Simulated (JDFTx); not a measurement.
# AlP (F-43m) in JDFTx: a series of runs

One crystal, AlP, is run at these levels: RPBE; tasks: equation of state.

Program: JDFTx 1.7.0 (patched build). These are calculated values, not measurements. Logs are shortened: lines on timing, memory, paths and dates and some standing lists are left out, and cuts for length are marked. The log counts tension as positive stress, the text compression.

## (1) The crystal as given

The structure is cubic, space group F-43m (No. 216). Conventional cell: a = 5.451 Å, b = 5.451 Å, c = 5.451 Å, α = 90.00°, β = 90.00°, γ = 90.00°. Around P (site symmetry -43m) lie 4 Al at 2.36 Å. Al (site symmetry -43m) is surrounded by 4 P at 2.36 Å.

## (2) Equation of state, RPBE, 19.03 Å³/atom (volume scaled by 0.94)

File AlP.in:

```
lattice \
    0.0000000000     5.0453078558     5.0453078558 \
    5.0453078558     0.0000000000     5.0453078558 \
    5.0453078558     5.0453078558     0.0000000000
coords-type Lattice
ion P      0.7500000000     0.7500000000     0.7500000000 1
ion Al     0.0000000000     0.0000000000     0.0000000000 1

ion-species pseudo/P.upf
ion-species pseudo/Al.upf
elec-cutoff 22 176
elec-ex-corr gga-x-rpbe gga-c-pbe
kpoint-folding 8 8 8
elec-smearing Fermi 0.0018374661
elec-n-bands 9
electronic-SCF nIterations 100 energyDiffThreshold 1e-09
electronic-minimize nIterations 30 energyDiffThreshold 1e-7
forces-output-coords Cartesian

dump-name run.$VAR
dump End Ecomponents EigStats BandEigs Kpoints Forces Stress ElecDensity Dtot KEdensity
```

Potentials or basis: PseudoDojo-SR-PBE-0.5-standard.

On the command line:

```
$ jdftx -c 1 -i AlP.in -o AlP.out
```

Log:

```text
*************** JDFTx 1.7.0 (patched build) ***************

Input parsed successfully to the following command list (including defaults):
[... the input with its defaults ...]

---------- Setting up symmetries ----------

Found 48 point-group symmetries of the bravais lattice
Found 24 space-group symmetries with basis
Applied RMS atom displacement 0 bohrs to make symmetries exact.

---------- Initializing the Grid ----------
R =
[            0      5.04531      5.04531  ]
[      5.04531            0      5.04531  ]
[      5.04531      5.04531            0  ]
unit cell volume = 256.858
G =
[  -0.622676   0.622676   0.622676  ]
[   0.622676  -0.622676   0.622676  ]
[   0.622676   0.622676  -0.622676  ]
Minimum fftbox size, Smin = [  44  44  44  ]
Chosen fftbox size, S = [  48  48  48  ]

---------- Initializing tighter grid for wavefunction operations ----------
R =
[            0      5.04531      5.04531  ]
[      5.04531            0      5.04531  ]
[      5.04531      5.04531            0  ]
unit cell volume = 256.858
G =
[  -0.622676   0.622676   0.622676  ]
[   0.622676  -0.622676   0.622676  ]
[   0.622676   0.622676  -0.622676  ]
Minimum fftbox size, Smin = [  32  32  32  ]
Chosen fftbox size, S = [  32  32  32  ]

---------- Exchange Correlation functional ----------
Initialized LibXC exchange functional 'Hammer, Hansen, and Norskov'
Initialized LibXC correlation functional 'Perdew, Burke & Ernzerhof'

---------- Setting up pseudopotentials ----------
Width of ionic core gaussian charges (only for fluid interactions / plotting) set to 0

Reading pseudopotential file 'pseudo/P.upf':
  'P' pseudopotential, 'PBE' functional
  Generated using ONCVPSP code by D. R. Hamann
  5 valence electrons, 2 orbitals, 6 projectors, 1001 radial grid points, with lMax = 2
    3S    l: 0   occupation:  2.0   eigenvalue: -0.513364
    3P    l: 1   occupation:  3.0   eigenvalue: -0.202372
  Core radius for overlap checks: 1.66 bohrs.

Reading pseudopotential file 'pseudo/Al.upf':
  'Al' pseudopotential, 'PBE' functional
  Generated using ONCVPSP code by D. R. Hamann
  3 valence electrons, 2 orbitals, 6 projectors, 1001 radial grid points, with lMax = 2
    3S    l: 0   occupation:  2.0   eigenvalue: -0.284914
    3P    l: 1   occupation:  1.0   eigenvalue: -0.099668
  Core radius for overlap checks: 1.74 bohrs.

Initialized 2 species with 2 total atoms.

Folded 1 k-points by 8x8x8 to 512 k-points.

---------- Setting up k-points, bands, fillings ----------
Adding inversion symmetry to k-mesh for non-inversion-symmetric unit cell.
Reduced to 29 k-points under symmetry.
Computing the number of bands and number of electrons
Calculating initial fillings.
nElectrons:   8.000000   nBands: 9   nStates: 29

----- Setting up reduced wavefunction bases (one per k-point) -----
average nbasis = 1266.697 , ideal nbasis = 1265.963

---------- Setting up ewald sum ----------
Optimum gaussian width for ewald sums = 2.291492 bohr.
Real space sum over 1331 unit cells with max indices [  5  5  5  ]
Reciprocal space sum over 2197 terms with max indices [  6  6  6  ]

---------- Allocating electronic variables ----------
Initializing wave functions:  linear combination of atomic orbitals
Note: number of bands (9) exceeds available atomic orbitals (8)
P pseudo-atom occupations:   s ( 2 )  p ( 3 )
Al pseudo-atom occupations:   s ( 2 )  p ( 1 )
	FillingsUpdate:  mu: +0.294089695  nElectrons: 8.000000
LCAOMinimize: Iter:   0  F: -8.6594698945125348  |grad|_K:  4.313e-03  alpha:  1.000e+00
	FillingsUpdate:  mu: +0.285894235  nElectrons: 8.000000
LCAOMinimize: Iter:   1  F: -8.6717103197626884  |grad|_K:  7.825e-05  alpha:  5.369e-01  linmin: -5.938e-01  cgtest:  9.193e-01
LCAOMinimize: Encountered beta<0, resetting CG.
[... 4 lines of inner loops ...]
LCAOMinimize: Encountered beta<0, resetting CG.
	FillingsUpdate:  mu: +0.285897093  nElectrons: 8.000000
LCAOMinimize: Iter:   4  F: -8.6717145691739876  |grad|_K:  2.852e-08  alpha:  9.374e-01  linmin: -2.837e-04  cgtest:  9.328e-04
LCAOMinimize: Converged (|Delta F|<1.000000e-06 for 2 iters).

-------- Electronic minimization -----------
Will mix electronic density at each iteration.
	FillingsUpdate:  mu: +0.285897093  nElectrons: 8.000000
	FillingsUpdate:  mu: +0.234813137  nElectrons: 8.000000
SCF: Cycle:  0   F: -8.730226634601948   dF: -5.851e-02   |Residual|: 5.878e-02   |deigs|: 1.628e-01
	FillingsUpdate:  mu: +0.234155073  nElectrons: 8.000000
SCF: Cycle:  1   F: -8.731763424856382   dF: -1.537e-03   |Residual|: 3.409e-02   |deigs|: 1.215e-02
	FillingsUpdate:  mu: +0.236998172  nElectrons: 8.000000
SCF: Cycle:  2   F: -8.732036677730907   dF: -2.733e-04   |Residual|: 5.083e-03   |deigs|: 3.519e-03
	FillingsUpdate:  mu: +0.237358835  nElectrons: 8.000000
SCF: Cycle:  3   F: -8.732059727332190   dF: -2.305e-05   |Residual|: 2.571e-03   |deigs|: 9.669e-04
	FillingsUpdate:  mu: +0.238086551  nElectrons: 8.000000
SCF: Cycle:  4   F: -8.732064454459556   dF: -4.727e-06   |Residual|: 9.104e-04   |deigs|: 6.684e-04
	FillingsUpdate:  mu: +0.238187638  nElectrons: 8.000000
SCF: Cycle:  5   F: -8.732065319547567   dF: -8.651e-07   |Residual|: 1.411e-04   |deigs|: 1.862e-04
	FillingsUpdate:  mu: +0.238191564  nElectrons: 8.000000
SCF: Cycle:  6   F: -8.732065430972751   dF: -1.114e-07   |Residual|: 5.571e-05   |deigs|: 1.534e-04
	FillingsUpdate:  mu: +0.238190045  nElectrons: 8.000000
SCF: Cycle:  7   F: -8.732065475814094   dF: -4.484e-08   |Residual|: 3.076e-05   |deigs|: 1.577e-04
	FillingsUpdate:  mu: +0.238193824  nElectrons: 8.000000
SCF: Cycle:  8   F: -8.732065489311271   dF: -1.350e-08   |Residual|: 6.392e-06   |deigs|: 1.224e-04
	FillingsUpdate:  mu: +0.238194907  nElectrons: 8.000000
SCF: Cycle:  9   F: -8.732065494817938   dF: -5.507e-09   |Residual|: 2.058e-06   |deigs|: 1.266e-04
	FillingsUpdate:  mu: +0.238194635  nElectrons: 8.000000
SCF: Cycle: 10   F: -8.732065496443512   dF: -1.626e-09   |Residual|: 6.324e-07   |deigs|: 1.233e-04
	FillingsUpdate:  mu: +0.238194615  nElectrons: 8.000000
SCF: Cycle: 11   F: -8.732065497312453   dF: -8.689e-10   |Residual|: 4.862e-07   |deigs|: 1.406e-04
	FillingsUpdate:  mu: +0.238194763  nElectrons: 8.000000
SCF: Cycle: 12   F: -8.732065497497231   dF: -1.848e-10   |Residual|: 1.509e-07   |deigs|: 1.294e-04
SCF: Converged (|Delta E|<1.000000e-09 for 2 iters).

Setting wave functions to eigenvectors of Hamiltonian

# Stress tensor in Cartesian coordinates [Eh/a0^3]:
[ -0.000334091            0            0  ]
[            0 -0.000334091            0  ]
[            0            0 -0.000334091  ]

# Ionic positions in lattice coordinates:
ion P   0.750000000000000   0.750000000000000   0.750000000000000 1
ion Al   0.000000000000000   0.000000000000000   0.000000000000000 1

# Forces in Cartesian coordinates:
force P  -0.000000000000000  -0.000000000000000   0.000000000000000 1
force Al  -0.000000000000000   0.000000000000000   0.000000000000000 1

# Energy components:
   Eewald =       -8.9163731314159858
       EH =        0.8861259180172086
     Eloc =       -2.9832265873752903
      Enl =        1.4328848786065631
      Exc =       -3.1940182898732581
 Exc_core =        0.5577199478493751
       KE =        3.4848217668933370
-------------------------------------
     Etot =       -8.7320654972980503
       TS =        0.0000000001991806
-------------------------------------
        F =       -8.7320654974972314

IonicMinimize: Iter:   0  F: -8.732065497497231  |grad|_K:       -nan
IonicMinimize: None of the convergence criteria satisfied after 0 iterations.

#--- Lowdin population analysis ---
# oxidation-state P -0.345
# oxidation-state Al +0.407

Dumping 'run.eigStats' ...
	eMin: -0.227017 at state 0 ( [ +0.000000 +0.000000 +0.000000 ] spin 0 )
	HOMO: +0.209771 at state 0 ( [ +0.000000 +0.000000 +0.000000 ] spin 0 )
	mu  : +0.238195
	LUMO: +0.265948 at state 20 ( [ +0.000000 +0.500000 +0.500000 ] spin 0 )
	eMax: +0.682499 at state 20 ( [ +0.000000 +0.500000 +0.500000 ] spin 0 )
	HOMO-LUMO gap: +0.056176
	Optical gap  : +0.138257 at state 20 ( [ +0.000000 +0.500000 +0.500000 ] spin 0 )
Done!
[note: mu as printed may lie anywhere between the filled and the empty levels]
```

Run time: 17 s. Hardware: 1 thread of Intel Xeon Platinum 8488C (Sapphire Rapids), shared host; peak memory 0.07 GiB.

What came out:

| Property | Result |
| --- | --- |
| Free energy | -237.6116 eV |
| Pressure | 9.8 GPa |
| Band gap on the k mesh | 1.53 eV, indirect (least direct gap 3.76 eV) |
| Loewdin charges | P -0.34; Al +0.41 e |

Caveat: the potentials were made for another functional, which shifts forces and pressure.

## (3) Equation of state, RPBE, 19.44 Å³/atom (volume scaled by 0.96)

AlP.in, as its differences from that of step 2:

```diff
@@ -1,5 +1,5 @@
 lattice \
-    0.0000000000     5.0453078558     5.0453078558 \
-    5.0453078558     0.0000000000     5.0453078558 \
-    5.0453078558     5.0453078558     0.0000000000
+    0.0000000000     5.0808393635     5.0808393635 \
+    5.0808393635     0.0000000000     5.0808393635 \
+    5.0808393635     5.0808393635     0.0000000000
 coords-type Lattice
@@ -20,2 +20,2 @@
 dump-name run.$VAR
-dump End Ecomponents EigStats BandEigs Kpoints Forces Stress ElecDensity Dtot KEdensity
+dump End Ecomponents EigStats BandEigs Kpoints Forces Stress
```

Potentials or basis: PseudoDojo-SR-PBE-0.5-standard.

On the command line:

```
$ jdftx -c 1 -i AlP.in -o AlP.out
```

It took 17 s on 1 thread of Intel Xeon Platinum 8488C (Sapphire Rapids), shared host; peak memory 0.08 GiB.

It converged, with:

- Free energy: -237.6551 eV
- Pressure: 7.4 GPa
- Band gap on the k mesh: 1.58 eV, indirect (least direct gap 3.75 eV)
- Loewdin charges: P -0.34; Al +0.41 e

Caveat: the potentials were made for another functional, which shifts forces and pressure.

## (4) Equation of state, RPBE, 19.84 Å³/atom (volume scaled by 0.98)

AlP.in, as its differences from that of step 3:

```diff
@@ -1,5 +1,5 @@
 lattice \
-    0.0000000000     5.0808393635     5.0808393635 \
-    5.0808393635     0.0000000000     5.0808393635 \
-    5.0808393635     5.0808393635     0.0000000000
+    0.0000000000     5.1158807423     5.1158807423 \
+    5.1158807423     0.0000000000     5.1158807423 \
+    5.1158807423     5.1158807423     0.0000000000
 coords-type Lattice
```

On the command line:

```
$ jdftx -c 1 -i AlP.in -o AlP.out
```

Wall time 18 s (1 thread of Intel Xeon Platinum 8488C (Sapphire Rapids), shared host); peak memory 0.07 GiB.

It converged, with:

* Free energy: -237.6871 eV
* Pressure: 5.3 GPa
* Band gap on the k mesh: 1.62 eV, indirect (least direct gap 3.57 eV)
* Loewdin charges: P -0.34; Al +0.40 e

Caveat: the potentials were made for another functional, which shifts forces and pressure.

## (5) Equation of state, RPBE, 20.25 Å³/atom

AlP.in, as its differences from that of step 4:

```diff
@@ -1,5 +1,5 @@
 lattice \
-    0.0000000000     5.1158807423     5.1158807423 \
-    5.1158807423     0.0000000000     5.1158807423 \
-    5.1158807423     5.1158807423     0.0000000000
+    0.0000000000     5.1504485527     5.1504485527 \
+    5.1504485527     0.0000000000     5.1504485527 \
+    5.1504485527     5.1504485527     0.0000000000
 coords-type Lattice
```

On the command line:

```
$ jdftx -c 1 -i AlP.in -o AlP.out
```

It took 17 s on 1 thread of Intel Xeon Platinum 8488C (Sapphire Rapids), shared host; peak memory 0.08 GiB.

Results (log left out):

- Free energy: -237.7087 eV
- Pressure: 3.3 GPa
- Band gap on the k mesh: 1.67 eV, indirect (least direct gap 3.40 eV)
- Loewdin charges: P -0.34; Al +0.40 e

Caveat: the potentials were made for another functional, which shifts forces and pressure.

## (6) Equation of state, RPBE, 20.65 Å³/atom (volume scaled by 1.02)

AlP.in, as its differences from that of step 5:

```diff
@@ -1,5 +1,5 @@
 lattice \
-    0.0000000000     5.1504485527     5.1504485527 \
-    5.1504485527     0.0000000000     5.1504485527 \
-    5.1504485527     5.1504485527     0.0000000000
+    0.0000000000     5.1845584775     5.1845584775 \
+    5.1845584775     0.0000000000     5.1845584775 \
+    5.1845584775     5.1845584775     0.0000000000
 coords-type Lattice
```

Potentials or basis: PseudoDojo-SR-PBE-0.5-standard.

On the command line:

```
$ jdftx -c 1 -i AlP.in -o AlP.out
```

It took 16 s on 1 thread of Intel Xeon Platinum 8488C (Sapphire Rapids), shared host; peak memory 0.08 GiB.

It converged, with:

| Quantity | Value |
| --- | --- |
| Free energy | -237.7208 eV |
| Pressure | 1.5 GPa |
| Band gap on the k mesh | 1.71 eV, indirect (least direct gap 3.23 eV) |
| Loewdin charges | P -0.34; Al +0.40 e |

Caveat: the potentials were made for another functional, which shifts forces and pressure.

## (7) Equation of state, RPBE, 21.06 Å³/atom (volume scaled by 1.04)

AlP.in, as its differences from that of step 6:

```diff
@@ -1,5 +1,5 @@
 lattice \
-    0.0000000000     5.1845584775     5.1845584775 \
-    5.1845584775     0.0000000000     5.1845584775 \
-    5.1845584775     5.1845584775     0.0000000000
+    0.0000000000     5.2182253850     5.2182253850 \
+    5.2182253850     0.0000000000     5.2182253850 \
+    5.2182253850     5.2182253850     0.0000000000
 coords-type Lattice
```

On the command line:

```
$ jdftx -c 1 -i AlP.in -o AlP.out
```

It took 16 s on 1 thread of Intel Xeon Platinum 8488C (Sapphire Rapids), shared host; peak memory 0.08 GiB.

Results (log left out):

```
Free energy            : -237.7243 eV
Pressure               : -0.1 GPa
Band gap on the k mesh : 1.75 eV, indirect (least direct gap 3.07 eV)
Loewdin charges        : P -0.34; Al +0.40 e
```

Caveat: the potentials were made for another functional, which shifts forces and pressure.

## (8) Equation of state, RPBE, 21.46 Å³/atom (volume scaled by 1.06)

AlP.in, as its differences from that of step 7:

```diff
@@ -1,5 +1,5 @@
 lattice \
-    0.0000000000     5.2182253850     5.2182253850 \
-    5.2182253850     0.0000000000     5.2182253850 \
-    5.2182253850     5.2182253850     0.0000000000
+    0.0000000000     5.2514633855     5.2514633855 \
+    5.2514633855     0.0000000000     5.2514633855 \
+    5.2514633855     5.2514633855     0.0000000000
 coords-type Lattice
```

On the command line:

```
$ jdftx -c 1 -i AlP.in -o AlP.out
```

Run time: 16 s. Hardware: 1 thread of Intel Xeon Platinum 8488C (Sapphire Rapids), shared host; peak memory 0.08 GiB.

It converged, with:

| Property | Result |
| --- | --- |
| Free energy | -237.7200 eV |
| Pressure | -1.6 GPa |
| Band gap on the k mesh | 1.78 eV, indirect (least direct gap 2.91 eV) |
| Loewdin charges | P -0.34; Al +0.40 e |

Caveat: the potentials were made for another functional, which shifts forces and pressure.

## (9) Equation of state, RPBE

Potentials or basis: PseudoDojo-SR-PBE-0.5-standard.

No new run: the results of the series are fitted here.

Results:

```
Equilibrium volume                      : 21.03 Å³/atom
Bulk modulus                            : 80 GPa
Pressure derivative of the bulk modulus : 4.1
```

Energy against volume, from the lowest point:
```csv
volume (Å³/atom),energy (meV/atom)
19.031,56.33
19.436,34.56
19.841,18.57
20.246,7.80
20.651,1.76
21.056,0.00
21.461,2.12
```

Caveat: the potentials were made for another functional, which shifts forces and pressure. RPBE and its kin give volumes clearly too large for solids.
